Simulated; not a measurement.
# Co: LDA, GGA and meta-GGA on one cell

Aim: hold the geometry of Co and change the functional (LDA, PBEsol, r²SCAN), with LAPW and PAW, to see how pressure and electronic structure move.

Program: an electronic-structure code. Level of theory: DFT, scalar-relativistic, functionals as named in each step. These are calculated values, not measurements.

**1. Starting point**

Symmetry: Fm-3m, No. 225, cubic system. The conventional cell has a = 3.513 Å, b = 3.513 Å, c = 3.513 Å, α = 90.00°, β = 90.00°, γ = 90.00°. Co (site symmetry m-3m) has 12 Co at 2.48 Å as nearest neighbours.

Coordinates:

```xyz
1
Lattice="0.0000 1.7567 1.7567 1.7567 0.0000 1.7567 1.7567 1.7567 0.0000" Properties=species:S:1:pos:R:3 pbc="T T T"
Co    0.0000    0.0000    0.0000
```

**2. LDA, LAPW**

File input.yaml:

```yaml
crystal:
  lattice:
    - [0.0, 1.7566572351, 1.7566572351]
    - [1.7566572351, 0.0, 1.7566572351]
    - [1.7566572351, 1.7566572351, 0.0]
  atoms:
    - { symbol: Co, position: [0.0, 0.0, 0.0], spin: 2.0 }
magnetization:
  spin_polarized: true
kpoints:
  mp_grid: { grid: [18, 18, 18] }
  band_path:
    path:
      - [0.0, 0.0, 0.0]
      - [0.5, 0.0, 0.5]
      - [0.625, 0.25, 0.625]
      - [0.375, 0.375, 0.75]
      - [0.0, 0.0, 0.0]
      - [0.5, 0.5, 0.5]
      - [0.5, 0.25, 0.75]
      - [0.5, 0.0, 0.5]
    npoints: 5
scf:
  occupations: { method: fermi_dirac, width: 0.05 }
hamiltonian:
  xc: lda
  pseudopotentials: { kind: all_electron, lapw: { basis_error: 0.001 } }
output:
  forces: true
  stress: true
  eigenvalues: true
```

Launch:

```sh
$ dft run input.yaml --threads 1 --pin off --max-ram 3072MiB --backend cpu --events-out ev --progress --plain --runs-dir out
```

The log of the run, cut to the lines that bear on the results:

```text
LAPW: plane waves up to 9.018 Å⁻¹, error target 1.0e-3 eV per atom; small_component_spin mean_spin; Co in spheres of 1.242 Å, 17 of its electrons in bands, Dirac shells []
[...]
Pseudopotentials: kind: all_electron
Pseudopotential: Co, LAPW, valence charge 17, Koelling and Harmon's equation, gaussian nucleus
Functional definition: SPW92
[...]
Crystal: 1 atoms, lattice volume = 10.842 Å³
Basis set: ecut = 309.830512220046 eV, 137 PW (Γ), exchange–correlation at level 2
Bands: 14, of which v1, the nominal top of the filled ones, is band 9 counted from 1 (8 counted from 0)
Symmetry: 48 space group operations
Space group: Fm-3m (ITA 225), of the structure as read, at distance tolerance 2.2e-5 Å
Magnetic group: BNS 225.116 (UNI 1618), of the structure as read, at distance tolerance 2.2e-5 Å
k-points: 195 of 5832
[...]
Starting moments: Σ|m| = 2 μB on 1 of 1 site
[...]
SCF iter   1: F=—  HF=-37854.181307 eV  |F-HF|=—  |Δ(HF+E_count)|=         —  Δρ=1.85e-2 (↑1.81e-2 ↓1.85e-2)  dr2=3.84e-3  dr2_m=3.16e-2  M=1.619 μB ∫|m|=1.664 μB  β_m=0.30  ethr=2.23e-5  ⟨swp⟩=3.7  Hψ=43492  notcnv=0
[...]
the basis was enlarged: its passes take 152.5 KiB over the memory plan, 2 of 2 planned eigensolver slots
[...]
SCF iter   7: F=-37854.231665 eV  HF=-37854.231665 eV  |F-HF|=3.81e-9  |Δ(HF+E_count)|=   9.34e-9  Δρ=9.98e-7 (↑9.98e-7 ↓7.70e-7)  dr2=1.09e-10  dr2_m=2.59e-11  M=1.608 μB ∫|m|=1.709 μB  ethr=4.39e-11  ⟨swp⟩=2.6  Hψ=14662  notcnv=0
[...]
NSCF: frozen V_eff on 36 k-points
SCF converged after 7 iterations
Magnetization: 1.6083 μB (9.3041 up, 7.6959 down)
Absolute magnetization: 1.7090 μB (∫|ρ↑−ρ↓|)
Spin contamination: 0.0182 ħ² per cell (⟨S²⟩ above its minimum at these occupations)
Per-site moments (μB) at R_I (Å): [(1.6442931344773388, 1.2421442246502232)]
Free energy (F): -37854.231665 eV
[...]
E sigma→0 (E₀):  -37854.227123 eV
Entropy (-TS):   -0.009084 eV (-9.084 meV/atom)
Fermi energy:    18.704181 eV
[...]
--- Forces (eV/Å), atoms counted from 1 ---
  atom   1  Co     0.00000000     0.00000000    -0.00000000
[...]
--- Stress (GPa, compression-positive) ---
      -17.158472       0.000000       0.000000
        0.000000     -17.158472      -0.000000
        0.000000      -0.000000     -17.158472
  P = ⅓ Tr σ = -17.1585 GPa (-171.585 kbar)
--- Band table (eV; the first three rows and the last of 390) ---
  k-point 0 ↑: bands = ["-76.5279", "-40.0015", "-40.0015", "-40.0015", "9.5976", "16.0734", "16.0734", "16.0734", "17.2120", "17.2120", "41.5056", "45.8941", "45.8941", "45.8941"]
[...]
```

Wall time 29 s (1 thread of Arm Neoverse V1, shared host).

Read from it: pressure -17.16 GPa; no gap; spin moments Co 1.64 μB.

**3. LDA, PAW**

Edit input.yaml of step 2 so:

```diff
@@ -26,3 +26,3 @@
   xc: lda
-  pseudopotentials: { kind: all_electron, lapw: { basis_error: 0.001 } }
+  pseudopotentials: { kind: paw }
 output:
@@ -31 +31,2 @@
   eigenvalues: true
+  efg: { contact_densities: true }
```

Launch:

```sh
$ dft run input.yaml --threads 1 --pin off --max-ram 3072MiB --backend cpu --events-out ev --progress --plain --runs-dir out
```

The log of the run:

```text
Engine: dft
Pseudopotentials: kind: paw
Pseudopotential: Co, paw, valence charge 17, recommended cutoff 420 eV (normal)
Functional definition: SPW92
  exchange = slater_x
  correlation = pw_c
Crystal: 1 atoms, lattice volume = 10.842 Å³
Basis set: ecut = 420 eV, 181 PW (Γ)
Bands: 14, of which v1, the nominal top of the filled ones, is band 9 counted from 1 (8 counted from 0)
Symmetry: 48 space group operations
Space group: Fm-3m (ITA 225), of the structure as read, at distance tolerance 2.2e-5 Å
Magnetic group: BNS 225.116 (UNI 1618), of the structure as read, at distance tolerance 2.2e-5 Å
k-points: 195 of 5832
Non-local potential: Co, projectors of the file, l = 0: 3, l = 1: 2, l = 2: 3, l = 3: 1
PAW form: soft (Blöchl's): semilocal exchange-correlation on the pseudo side does not see the compensation charge
PAW frozen core: Co, regenerated for the run's functional, and the local potential with it (the file was generated under x = pbe(κ = 0.804, μ = 0.2195149727645171), c = pbe(β = 0.06672455060314922))
PAW one-centre angular grid: Co, 590 points (default); XC on 64 Gauss nodes
Initial density: superposition of atomic densities (chi_scale 0.1, normalization cell)
Starting moments: Σ|m| = 2 μB on 1 of 1 site
Initial wavefunctions: pseudopotential atomic-orbital guess
Functional: x = slater, c = lda
SCF iter   1: F=—  HF=-5062.554223 eV  |F-HF|=—  |Δ(HF+E_count)|=         —  Δρ=9.00e-2 (↑9.00e-2 ↓8.50e-2)  dr2=1.79e0  dr2_m=2.69e-2  M=1.670 μB ∫|m|=1.721 μB  β_m=0.30  ethr=3.10e-3  ⟨swp⟩=5.5  Hψ=27190  notcnv=0
Mixer restart at iter 1: flushing history
preconditioner: auto → none  [metal: Δε(μ)=0.007 eV  Ē_g=15.185 eV  σ=0.050 eV  W_gap=0.04  n_scr=0 (ndim 8)  ℏωp=33.8 eV  f_vac=0.000  D(μ)=1.12/eV (n_scr^D=14)]
SCF iter   2: F=—  HF=-5061.861588 eV  |F-HF|=—  |Δ(HF+E_count)|=   6.93e-1  Δρ=3.99e-2 (↑3.99e-2 ↓1.94e-2)  dr2=1.54e-1  dr2_m=2.28e-2  M=1.714 μB ∫|m|=1.780 μB  β_m=0.27  ethr=3.10e-3  ⟨swp⟩=3.0  Hψ=13805  notcnv=0  defer=201
SCF iter   3: F=—  HF=-5062.127235 eV  |F-HF|=—  |Δ(HF+E_count)|=   2.66e-1  Δρ=1.39e-2 (↑1.39e-2 ↓1.04e-2)  dr2=9.64e-3  dr2_m=1.01e-2  M=1.683 μB ∫|m|=1.754 μB  β_m=0.51  ethr=9.05e-4  ⟨swp⟩=2.5  Hψ=10231  notcnv=0  defer=194
SCF iter   4: F=—  HF=-5062.599808 eV  |F-HF|=—  |Δ(HF+E_count)|=   4.73e-1  Δρ=1.32e-2 (↑8.24e-3 ↓1.32e-2)  dr2=2.72e-2  dr2_m=2.59e-3  M=1.628 μB ∫|m|=1.718 μB  β_m=0.75  ethr=5.67e-5  ⟨swp⟩=2.2  Hψ=11076  notcnv=0  defer=197
SCF iter   5: F=—  HF=-5062.702818 eV  |F-HF|=—  |Δ(HF+E_count)|=   1.03e-1  Δρ=4.51e-3 (↑2.61e-3 ↓4.51e-3)  dr2=3.49e-4  dr2_m=1.20e-3  M=1.607 μB ∫|m|=1.708 μB  β_m=0.61  ethr=5.67e-5  ⟨swp⟩=2.1  Hψ=12896  notcnv=0  defer=202
SCF iter   6: F=—  HF=-5062.702775 eV  |F-HF|=—  |Δ(HF+E_count)|=   4.27e-5  Δρ=2.89e-3 (↑2.89e-3 ↓7.74e-4)  dr2=8.03e-4  dr2_m=1.25e-4  M=1.610 μB ∫|m|=1.709 μB  β_m=0.80  ethr=2.05e-6  ⟨swp⟩=2.0  Hψ=11161  notcnv=0  defer=203
SCF iter   7: F=—  HF=-5062.703194 eV  |F-HF|=—  |Δ(HF+E_count)|=   4.18e-4  Δρ=6.33e-4 (↑6.33e-4 ↓1.10e-4)  dr2=2.49e-5  dr2_m=1.05e-5  M=1.609 μB ∫|m|=1.709 μB  β_m=0.90  ethr=2.05e-6  ⟨swp⟩=2.1  Hψ=7497  notcnv=0  defer=202
SCF iter   8: F=—  HF=-5062.703198 eV  |F-HF|=—  |Δ(HF+E_count)|=   4.64e-6  Δρ=8.38e-5 (↑1.51e-5 ↓8.38e-5)  dr2=3.82e-7  dr2_m=1.66e-7  M=1.609 μB ∫|m|=1.709 μB  β_m=0.95  ethr=1.47e-7  ⟨swp⟩=2.1  Hψ=8469  notcnv=0  defer=202
SCF iter   9: F=—  HF=-5062.703198 eV  |F-HF|=—  |Δ(HF+E_count)|=   5.48e-8  Δρ=9.45e-6 (↑9.45e-6 ↓5.41e-6)  dr2=4.95e-9  dr2_m=4.06e-9  M=1.609 μB ∫|m|=1.709 μB  β_m=0.86  ethr=2.25e-9  ⟨swp⟩=2.0  Hψ=7204  notcnv=0  defer=202
SCF iter  10: F=-5062.703198 eV  HF=-5062.703198 eV  |F-HF|=1.04e-9  |Δ(HF+E_count)|=  9.59e-10  Δρ=2.52e-6 (↑2.18e-6 ↓2.52e-6)  dr2=1.29e-9  dr2_m=8.38e-12  M=1.609 μB ∫|m|=1.709 μB  ethr=2.91e-11  ⟨swp⟩=3.2  Hψ=18212  notcnv=0
SCF 1 converged in 10 iterations: F = -5062.703198 eV  dr2 = 1.29e-9
NSCF: frozen V_eff on 36 k-points
SCF converged after 10 iterations
Magnetization: 1.6085 μB (9.3043 up, 7.6957 down)
Absolute magnetization: 1.7093 μB (∫|ρ↑−ρ↓|, with the PAW one-centre terms)
Spin contamination: 0.0182 ħ² per cell (⟨S²⟩ above its minimum at these occupations)
Per-site moments (μB) at R_I (Å): [(1.6549993726774104, 1.0247690006066876)]
Free energy (F): -5062.703198 eV
Harris-Foulkes:  -5062.703198 eV  (|F-HF|=1.04e-9)
Internal energy: -5062.694139 eV  (E = F + TS)
E sigma→0 (E₀):  -5062.698668 eV
Entropy (-TS):   -0.009060 eV (-9.060 meV/atom)
Fermi energy:    18.314482 eV
--- Per-component energies (eV) ---
  E_band       = -246.866676
  E_kinetic    = 453.716820
  E_local      = -2835.161017  (includes V_loc(G=0)·N_el)
  E_nonlocal   = 459.172073
  E_hartree    = 1184.186821
  E_xc         = -157.523688
  E_vxc        = -204.496397  (∫ρ·V_xc dr)
  E_paw        = -1452.134172  (= ΣΔE_a)
  E_vpaw       = -488.469338  (= ΣTr[D̂ρ^β])
  E_aug_tail   = 0.000039  (compensation charges beyond the density's cutoff)
  E_ewald      = -2715.369264
  E_core_change = 0.418251  (= ΣΔE_core)
  E_smearing   = -0.009060  (= −TS)
  E_closure    = -0.000000  (closes the sum)
  Σ components = -5062.703198   (vs F -5062.703198, Δ=0.00e0)
--- Forces (eV/Å), atoms counted from 1 ---
  atom   1  Co     0.00000000     0.00000000    -0.00000000
  max |Σ_I F_I| component: 1.23e-32 eV/Å
--- Stress (GPa, compression-positive) ---
      -17.021761       0.000000      -0.000000
        0.000000     -17.021761      -0.000000
        0.000000       0.000000     -17.021761
  P = ⅓ Tr σ = -17.0218 GPa (-170.218 kbar)
--- PAW observables at the nuclei: V_zz in 10²¹ V/m², potentials from the cell's mean, atoms counted from 1 ---
  atom   1  Co V_zz =    -0.000000   η = 0.0000   by run symmetry: forbidden
            electrostatic potential = -3392.495600 V   contact ρ = 114058.570000 e/Å³   contact ρ_s (e/Å³): all electrons -3.111962, valence +1.316367
--- Band table (eV; the first three rows and the last of 390) ---
  k-point 0 ↑: bands = ["-76.9337", "-40.3973", "-40.3973", "-40.3973", "9.1964", "15.6813", "15.6813", "15.6813", "16.8226", "16.8226", "41.1364", "45.3696", "45.3696", "45.3696"]
  k-point 1 ↑: bands = ["-76.9321", "-40.4075", "-40.3987", "-40.3987", "9.3196", "15.6453", "15.7119", "15.7119", "16.8091", "16.8091", "40.8722", "43.8890", "45.1349", "45.1349"]
  k-point 2 ↑: bands = ["-76.9271", "-40.4367", "-40.4028", "-40.4028", "9.6830", "15.5487", "15.7910", "15.7910", "16.7820", "16.7820", "39.4344", "42.5265", "44.6504", "44.6504"]
  k-point 194 ↓: bands = ["-74.9116", "-38.7575", "-38.7217", "-38.6392", "15.1877", "15.9403", "16.5218", "18.4630", "19.6865", "26.0551", "27.6946", "29.2087", "30.3790", "46.9082"]
```

It took 8.3 s on 1 thread of Arm Neoverse V1, shared host.

This run gives: pressure -17.02 GPa; no gap; spin moments Co 1.65 μB.

**4. PBEsol, LAPW**

Edit input.yaml of step 3 so:

```diff
@@ -25,4 +25,4 @@
 hamiltonian:
-  xc: lda
-  pseudopotentials: { kind: paw }
+  xc: pbesol
+  pseudopotentials: { kind: all_electron, lapw: { basis_error: 0.001 } }
 output:
@@ -31,2 +31 @@
   eigenvalues: true
-  efg: { contact_densities: true }
```

Launch:

```sh
$ dft run input.yaml --threads 1 --pin off --max-ram 3072MiB --backend cpu --events-out ev --progress --plain --runs-dir out
```

The log of the run, cut to the lines that bear on the results:

```text
LAPW: plane waves up to 9.015 Å⁻¹, error target 1.0e-3 eV per atom; small_component_spin mean_spin; Co in spheres of 1.242 Å, 17 of its electrons in bands, Dirac shells []
[...]
Pseudopotentials: kind: all_electron
Pseudopotential: Co, LAPW, valence charge 17, Koelling and Harmon's equation, gaussian nucleus
Functional definition: PBEsol
[...]
Crystal: 1 atoms, lattice volume = 10.842 Å³
Basis set: ecut = 309.6393920721916 eV, 137 PW (Γ), exchange–correlation at level 2
Bands: 14, of which v1, the nominal top of the filled ones, is band 9 counted from 1 (8 counted from 0)
Symmetry: 48 space group operations
Space group: Fm-3m (ITA 225), of the structure as read, at distance tolerance 2.2e-5 Å
Magnetic group: BNS 225.116 (UNI 1618), of the structure as read, at distance tolerance 2.2e-5 Å
k-points: 195 of 5832
[...]
Starting moments: Σ|m| = 2 μB on 1 of 1 site
[...]
NSCF: frozen V_eff on 36 k-points
SCF converged after 8 iterations
Magnetization: 1.6272 μB (9.3136 up, 7.6864 down)
Absolute magnetization: 1.7627 μB (∫|ρ↑−ρ↓|)
Spin contamination: 0.0237 ħ² per cell (⟨S²⟩ above its minimum at these occupations)
Per-site moments (μB) at R_I (Å): [(1.672981400613894, 1.2421442246502237)]
Free energy (F): -37884.405185 eV
[...]
E sigma→0 (E₀):  -37884.400586 eV
Entropy (-TS):   -0.009199 eV (-9.199 meV/atom)
Fermi energy:    19.020932 eV
[...]
--- Forces (eV/Å), atoms counted from 1 ---
  atom   1  Co    -0.00000000     0.00000000    -0.00000000
[...]
--- Stress (GPa, compression-positive) ---
       -9.128327       0.000000       0.000000
        0.000000      -9.128327       0.000000
        0.000000       0.000000      -9.128327
  P = ⅓ Tr σ = -9.1283 GPa (-91.283 kbar)
--- Band table (eV; the first three rows and the last of 390) ---
  k-point 0 ↑: bands = ["-76.8357", "-40.0436", "-40.0436", "-40.0436", "9.8349", "16.2931", "16.2931", "16.2931", "17.3830", "17.3830", "41.7261", "46.1536", "46.1536", "46.1536"]
[...]
```

It took 31 s on 1 thread of Arm Neoverse V1, shared host.

Result: pressure -9.13 GPa; no gap; spin moments Co 1.67 μB.

**5. PBEsol, PAW**

Edit input.yaml of step 4 so:

```diff
@@ -26,3 +26,3 @@
   xc: pbesol
-  pseudopotentials: { kind: all_electron, lapw: { basis_error: 0.001 } }
+  pseudopotentials: { kind: paw }
 output:
@@ -31 +31,2 @@
   eigenvalues: true
+  efg: { contact_densities: true }
```

Launch:

```sh
$ dft run input.yaml --threads 1 --pin off --max-ram 3072MiB --backend cpu --events-out ev --progress --plain --runs-dir out
```

The log of the run:

```text
Engine: dft
Pseudopotentials: kind: paw
Pseudopotential: Co, paw, valence charge 17, recommended cutoff 420 eV (normal)
Functional definition: PBEsol
  exchange = pbesol_x
  correlation = pbesol_c
Crystal: 1 atoms, lattice volume = 10.842 Å³
Basis set: ecut = 420 eV, 181 PW (Γ), exchange–correlation on 36×36×36 points (8 copies of the dense FFT grid, shifted against one another)
Bands: 14, of which v1, the nominal top of the filled ones, is band 9 counted from 1 (8 counted from 0)
Symmetry: 48 space group operations
Space group: Fm-3m (ITA 225), of the structure as read, at distance tolerance 2.2e-5 Å
Magnetic group: BNS 225.116 (UNI 1618), of the structure as read, at distance tolerance 2.2e-5 Å
k-points: 195 of 5832
Non-local potential: Co, projectors of the file, l = 0: 3, l = 1: 2, l = 2: 3, l = 3: 1
PAW form: soft (Blöchl's): semilocal exchange-correlation on the pseudo side does not see the compensation charge
PAW frozen core: Co, regenerated for the run's functional, and the local potential with it (the file was generated under x = pbe(κ = 0.804, μ = 0.2195149727645171), c = pbe(β = 0.06672455060314922))
PAW one-centre angular grid: Co, 590 points (default); XC on 64 Gauss nodes
Initial density: superposition of atomic densities (chi_scale 0.1, normalization cell)
Starting moments: Σ|m| = 2 μB on 1 of 1 site
Initial wavefunctions: pseudopotential atomic-orbital guess
Functional: x = pbesol(κ = 0.804, μ = 0.12345679012345678), c = pbesol(β = 0.046)
SCF iter   1: F=—  HF=-5092.880662 eV  |F-HF|=—  |Δ(HF+E_count)|=         —  Δρ=9.47e-2 (↑7.86e-2 ↓9.47e-2)  dr2=1.81e0  dr2_m=2.52e-2  M=1.732 μB ∫|m|=1.794 μB  β_m=0.30  ethr=3.10e-3  ⟨swp⟩=5.5  Hψ=27122  notcnv=0
Mixer restart at iter 1: flushing history
preconditioner: auto → none  [metal: Δε(μ)=0.001 eV  Ē_g=15.181 eV  σ=0.050 eV  W_gap=0.01  n_scr=0 (ndim 8)  ℏωp=33.8 eV  f_vac=0.000  D(μ)=1.26/eV (n_scr^D=14)]
SCF iter   2: F=—  HF=-5092.172722 eV  |F-HF|=—  |Δ(HF+E_count)|=   7.08e-1  Δρ=4.65e-2 (↑4.65e-2 ↓1.36e-2)  dr2=1.42e-1  dr2_m=4.35e-2  M=1.773 μB ∫|m|=1.854 μB  β_m=0.27  ethr=3.10e-3  ⟨swp⟩=3.0  Hψ=13796  notcnv=0  defer=203
SCF iter   3: F=—  HF=-5092.426393 eV  |F-HF|=—  |Δ(HF+E_count)|=   2.54e-1  Δρ=1.91e-2 (↑1.91e-2 ↓1.06e-2)  dr2=9.78e-3  dr2_m=1.78e-2  M=1.742 μB ∫|m|=1.830 μB  β_m=0.52  ethr=8.33e-4  ⟨swp⟩=2.5  Hψ=10495  notcnv=0  defer=193
SCF iter   4: F=—  HF=-5092.878445 eV  |F-HF|=—  |Δ(HF+E_count)|=   4.52e-1  Δρ=1.44e-2 (↑7.59e-3 ↓1.44e-2)  dr2=2.67e-2  dr2_m=3.73e-3  M=1.663 μB ∫|m|=1.780 μB  β_m=0.76  ethr=5.75e-5  ⟨swp⟩=2.2  Hψ=11125  notcnv=0  defer=191
SCF iter   5: F=—  HF=-5092.953299 eV  |F-HF|=—  |Δ(HF+E_count)|=   7.49e-2  Δρ=7.10e-3 (↑7.10e-3 ↓6.50e-3)  dr2=1.19e-2  dr2_m=1.72e-4  M=1.636 μB ∫|m|=1.763 μB  β_m=0.79  ethr=5.75e-5  ⟨swp⟩=2.5  Hψ=11632  notcnv=0  defer=195
SCF iter   6: F=—  HF=-5092.965762 eV  |F-HF|=—  |Δ(HF+E_count)|=   1.25e-2  Δρ=3.95e-3 (↑3.95e-3 ↓1.85e-3)  dr2=2.76e-4  dr2_m=8.21e-4  M=1.626 μB ∫|m|=1.760 μB  β_m=0.90  ethr=5.75e-5  ⟨swp⟩=2.2  Hψ=9697  notcnv=0  defer=202
SCF iter   7: F=—  HF=-5092.965693 eV  |F-HF|=—  |Δ(HF+E_count)|=   6.86e-5  Δρ=7.27e-4 (↑7.27e-4 ↓1.23e-4)  dr2=2.58e-5  dr2_m=1.68e-5  M=1.627 μB ∫|m|=1.761 μB  β_m=0.95  ethr=1.63e-6  ⟨swp⟩=1.9  Hψ=7131  notcnv=0  defer=202
SCF iter   8: F=—  HF=-5092.965687 eV  |F-HF|=—  |Δ(HF+E_count)|=   6.08e-6  Δρ=1.08e-4 (↑4.60e-5 ↓1.08e-4)  dr2=1.65e-6  dr2_m=1.06e-7  M=1.627 μB ∫|m|=1.761 μB  β_m=0.94  ethr=1.52e-7  ⟨swp⟩=2.3  Hψ=7697  notcnv=0  defer=202
SCF iter   9: F=—  HF=-5092.965687 eV  |F-HF|=—  |Δ(HF+E_count)|=   9.66e-8  Δρ=1.77e-5 (↑1.33e-5 ↓1.77e-5)  dr2=5.93e-8  dr2_m=5.21e-10  M=1.627 μB ∫|m|=1.761 μB  β_m=0.95  ethr=9.68e-9  ⟨swp⟩=2.0  Hψ=6813  notcnv=0  defer=202
SCF iter  10: F=-5092.965687 eV  HF=-5092.965687 eV  |F-HF|=1.66e-10  |Δ(HF+E_count)|=   3.45e-9  Δρ=2.45e-6 (↑5.37e-7 ↓2.45e-6)  dr2=2.70e-10  dr2_m=2.15e-10  M=1.627 μB ∫|m|=1.761 μB  ethr=3.49e-10  ⟨swp⟩=3.6  Hψ=18588  notcnv=0
SCF 1 converged in 10 iterations: F = -5092.965687 eV  dr2 = 2.70e-10
NSCF: frozen V_eff on 36 k-points
SCF converged after 10 iterations
Magnetization: 1.6267 μB (9.3134 up, 7.6866 down)
Absolute magnetization: 1.7616 μB (∫|ρ↑−ρ↓|, with the PAW one-centre terms)
Spin contamination: 0.0236 ħ² per cell (⟨S²⟩ above its minimum at these occupations)
Per-site moments (μB) at R_I (Å): [(1.6887607273195235, 1.0247690006066876)]
Free energy (F): -5092.965687 eV
Harris-Foulkes:  -5092.965687 eV  (|F-HF|=1.66e-10)
Internal energy: -5092.956529 eV  (E = F + TS)
E sigma→0 (E₀):  -5092.961108 eV
Entropy (-TS):   -0.009158 eV (-9.158 meV/atom)
Fermi energy:    18.630957 eV
--- Per-component energies (eV) ---
  E_band       = -245.163288
  E_kinetic    = 453.585143
  E_local      = -2830.433906  (includes V_loc(G=0)·N_el)
  E_nonlocal   = 455.587744
  E_hartree    = 1183.555843
  E_xc         = -157.681460
  E_vxc        = -204.418456  (∫ρ·V_xc dr)
  E_paw        = -1482.389121  (= ΣΔE_a)
  E_vpaw       = -486.596712  (= ΣTr[D̂ρ^β])
  E_aug_tail   = 0.000074  (compensation charges beyond the density's cutoff)
  E_ewald      = -2715.369264
  E_core_change = 0.188419  (= ΣΔE_core)
  E_smearing   = -0.009158  (= −TS)
  E_closure    = 0.000000  (closes the sum)
  Σ components = -5092.965687   (vs F -5092.965687, Δ=0.00e0)
--- Forces (eV/Å), atoms counted from 1 ---
  atom   1  Co    -0.00000000     0.00000000    -0.00000000
  max |Σ_I F_I| component: 1.19e-31 eV/Å
--- Stress (GPa, compression-positive) ---
       -9.055287      -0.000000       0.000000
       -0.000000      -9.055287      -0.000000
        0.000000      -0.000000      -9.055287
  P = ⅓ Tr σ = -9.0553 GPa (-90.553 kbar)
--- PAW observables at the nuclei: V_zz in 10²¹ V/m², potentials from the cell's mean, atoms counted from 1 ---
  atom   1  Co V_zz =    -0.000000   η = 0.0000   by run symmetry: forbidden
            electrostatic potential = -3392.569185 V   contact ρ = 114445.359019 e/Å³   contact ρ_s (e/Å³): all electrons -3.372133, valence +1.177113
--- Band table (eV; the first three rows and the last of 390) ---
  k-point 0 ↑: bands = ["-77.2299", "-40.4314", "-40.4314", "-40.4314", "9.4348", "15.9021", "15.9021", "15.9021", "16.9992", "16.9992", "41.3590", "45.6393", "45.6393", "45.6393"]
  k-point 1 ↑: bands = ["-77.2282", "-40.4414", "-40.4328", "-40.4328", "9.5581", "15.8664", "15.9326", "15.9326", "16.9859", "16.9859", "41.0961", "44.1487", "45.4051", "45.4051"]
  k-point 2 ↑: bands = ["-77.2234", "-40.4702", "-40.4368", "-40.4368", "9.9214", "15.7706", "16.0108", "16.0108", "16.9596", "16.9596", "39.6713", "42.7615", "44.9219", "44.9219"]
  k-point 194 ↓: bands = ["-75.1130", "-38.6793", "-38.6439", "-38.5624", "15.4558", "16.1970", "16.7738", "18.8016", "19.9889", "26.2297", "27.8677", "29.3619", "30.6548", "47.0370"]
```

It took 8.5 s on 1 thread of Arm Neoverse V1, shared host.

This run gives: pressure -9.06 GPa; no gap; spin moments Co 1.69 μB.

[end of part 1 of 2]
